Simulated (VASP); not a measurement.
ThSiO4:

```
CELL_PARAMETERS angstrom
-3.50000 3.50000 3.16000
3.50000 -3.50000 3.16000
3.50000 3.50000 -3.16000
ATOMIC_POSITIONS crystal
Th 0.00000 0.00000 0.00000
Th 0.75000 0.25000 0.50000
Si 0.50000 0.50000 0.00000
Si 0.25000 0.75000 0.50000
O 0.51448 0.33511 0.17937
O 0.08511 0.40574 0.32063
O 0.15574 0.33511 0.82063
O 0.08511 0.76448 0.67937
O 0.23552 0.91489 0.32063
O 0.66489 0.48552 0.82063
O 0.59426 0.91489 0.67937
O 0.66489 0.84426 0.17937
```

The cell comes from a database or a generator and needn't be the stable form of this composition.

Base run:

- Program: VASP 6.6.1
- Functional: r2SCAN
- Potentials or basis: VASP PAW PBE potentials, release 64 (Th, Si, O)
- Cutoff: 520 eV
- k mesh: 5 × 5 × 5
- Occupations: fermi-dirac, width 0.02 eV
- Spin: no spin polarisation

Its results: band gap on the k mesh 5.75 eV, indirect (least direct gap 5.90 eV); pressure 7.9 GPa; largest force 0.398 eV/Å.

Q: The run is repeated on the same cell with these changes: functional from r2SCAN to PBE; further incar settings from ALGO = Normal; EDIFF = 1e-08; NBANDS = 52 to ALGO = Fast; EDIFF = 1e-07; NBANDS = 52. What comes out?

A: Band gap on the k mesh 5.12 eV, indirect (least direct gap 5.25 eV); pressure 11.4 GPa; largest force 0.027 eV/Å.

Caveats: spin-orbit coupling is left out, which moves the levels of the heavy elements; an odd mesh through Γ misses points on the zone boundary, where band edges often lie; the PAW data sets were made with another functional, which shifts forces and pressure a little (some runs).

Cost: of two timed runs behind this (inputs of 12 atoms), the shorter took 12 min of wall time and the longer 16 min, on one MPI rank of Intel Xeon Platinum 8488C (Sapphire Rapids). For example: PBE single point, 12 min. Launch command: `mpirun -np 1 vasp_std > vasp.out`. The hosts were shared with other jobs, which can slow a run.
